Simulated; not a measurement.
**CdTe (P6_3mc), stationary points along a deformation path**

All numbers below come from DFT PBE, scalar-relativistic, plane waves, PAW. The runs took a 420 eV cutoff, a Γ-centred 6×6×4 mesh and Gaussian smearing (0.05 eV). No spin polarisation. Energies are free energies at this smearing, counted from the undisturbed cell; pressure is positive in compression.

Reference structure (relaxed at this level; this wurtzite form isn't the usual structure):

```yaml
crystal:
  lattice:
    - [4.67673, 0.00000, 0.00000]
    - [-2.33837, 4.05017, 0.00000]
    - [0.00000, 0.00000, 7.66549]
  atoms:
    - { symbol: Cd, position: [0.33333, 0.66667, 0.00022] }
    - { symbol: Cd, position: [0.66667, 0.33333, 0.50022] }
    - { symbol: Te, position: [0.33333, 0.66667, 0.37478] }
    - { symbol: Te, position: [0.66667, 0.33333, 0.87478] }
```

At fixed volume and fractional coordinates, lengths along (0.000, 0.000, 1.000) are scaled against those across it; ρ is that ratio over its starting value. V = 36.299 Å³/atom. Δσ is the stress along the axis less the mean stress across it (compression positive).

```csv
ρ,ΔE (meV/atom),Δσ (GPa),space group
0.800,313.2,21.18,P6_3mc
0.850,153.9,13.83,P6_3mc
0.920,36.6,6.13,P6_3mc
0.960,8.3,2.77,P6_3mc
1.000,0.0,0.00,P6_3mc
1.050,10.7,-2.83,P6_3mc
1.100,38.8,-5.10,P6_3mc
1.200,129.2,-8.50,P6_3mc
1.300,246.9,-10.88,P6_3mc
```

Q: How does the stress give the slope of the energy, and where is the energy stationary?

A: Along the path d ln(length) is 2/3 d ln ρ on the axis and −1/3 d ln ρ across it, so dE/d ln ρ = −(2/3) V Δσ: the energy falls with ρ where Δσ is positive. Δσ vanishes or changes sign at ρ = 1.000 (P6_3mc), a minimum at 0.0 meV/atom. Pairs of stationary points between two samples would go unseen, and could change a minimum read from distant neighbours into a maximum.

Q: Integrate that slope from ρ = 1 to 0.850 by the trapezoid rule.

A: With V/N in Å³ and 1 eV/Å³ = 160.2 GPa the slopes at ρ = 1.000, 0.960, 0.920, 0.850 are 0, -418, -925, -2089 meV/atom per unit of ln ρ. The steps add 8.5 + 28.6 + 119.3 = 156.4 meV/atom, against 153.9 from the energies; the trapezoid rule misses the curvature of the slope within each step.

Forces appear on the atoms along this scan, and letting them relax would lower the energy and soften the response.

Cost: 9 runs of about 1.5 core-minutes in all, on Intel Xeon Platinum 8259CL (Skylake/Cascade Lake) (shared hosts).